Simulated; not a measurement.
**AgBr with sulfur replacing Br: do the settings matter for the field gradients?**

Cell: a supercell of AgBr (rock salt type, Fm-3m) built from a structure deposited in the COD (the entry's cell lengths or inner coordinates differ somewhat from later room-temperature determinations), with all atoms left at the host's positions.

Space group Fm-3m (No. 225); a = 17.2209 Å.

```
site  Wyckoff  site symmetry       x       y       z
 Ag1      32f            .3m  0.3333  0.8333  0.8333
 Ag2      24e           4m.m  0.5000  0.0000  0.8333
 Ag6      48h           m.m2  0.8333  0.1667  0.0000
Ag27       4a           m-3m  0.0000  0.5000  0.5000
   S       4b           m-3m  0.5000  0.0000  0.0000
Br29      48i           m.m2  0.6667  0.1667  0.0000
Br32      32f            .3m  0.8333  0.1667  0.1667
Br42      24e           4m.m  0.0000  0.5000  0.3333
```

One atom of each set is listed; the run and its k-mesh use a cell of 54 atoms with edges of 12.18, 12.18, 12.18 Å.

Reference run. Level of theory: DFT, PBE, plane waves and PAW, scalar-relativistic, 420 eV cutoff, Γ-centred 2×2×2 k-points, Fermi–Dirac smearing 0.01 eV, cell charge -1.

(1) The input is changed as follows: `total_charge`: -1 → 0; `scf.eigensolver.kind`: not typed → davidson; `basis.precision`: not typed → f64; `kpoints.mp_grid.grid`: [2, 2, 2] → [1, 1, 1]. What happens to V_zz (10²¹ V/m²) and η?

## Answers

(1) 

```csv
site,V_zz reference,η reference,V_zz changed,η changed
Ag1,-0.013,0.00,0.049,0.00
Ag2,-2.17,0.00,0.69,0.00
Ag6,0.42,0.43,-0.24,0.16
S,0.00,–,0.00,–
Br29,-2.35,0.40,0.49,0.23
Br32,0.48,0.00,0.23,0.00
Br42,-0.16,0.00,0.52,0.00
```

The largest change of V_zz is on Ag2, from -2.17 to 0.69. Where |V_zz| stays above 0.1 and the axes keep their order, η moves most on Br29, from 0.40 to 0.23. On Ag6 V_xx and V_yy change places (or their axes turn by over 50°), so the two values of η hide a larger change. V_zz changes sign on Br29 (same axis), Ag2 (same axis), Ag6 (same axis), Br42 (same axis). Other sites without a gradient aren't listed. The changed cell is neutral, so it isn't the same charge state. It has an odd number of electrons and no spin polarisation, so the extra carrier is shared by both spins and spread out, where a real one carries spin and can localise. The gap no longer holds the Fermi energy in the changed run, so its gradients also hang on the k-mesh and the smearing. SCF iterations: 9 and 21. In the changed run the k-mesh is coarser than the standard one, so its values aren't converged ones.

On the reference run: The defect repeats with the cell of 54 atoms, so it feels its images: sites between two images don't show the values beside a lone defect, and zeros or small values of η there can come from the images' arrangement. A uniform background compensates the cell's charge. Without spin–orbit coupling (the program notes it for Ag) the gradients can shift by some per cent, and by up to a factor of two, as the program warns. With a gap of 0.1 eV on this mesh, small gradients can still move by 0.1 × 10²¹ V/m² or more as the k-mesh gets denser. The neighbours have not yet relaxed around the defect (largest force 0.73 eV/Å), so a real crystal will differ.

Of two timed runs behind this (inputs of 54 atoms), the shorter took 55 s of wall time and the longer 57 s, on 4 threads of Arm Neoverse V2. Launch command: `dft run input.yaml --threads 4 --pin off --max-ram 8192MiB --backend cpu --events-out ev --progress --plain --runs-dir out`. The machines were shared with other jobs. The program was a development build.
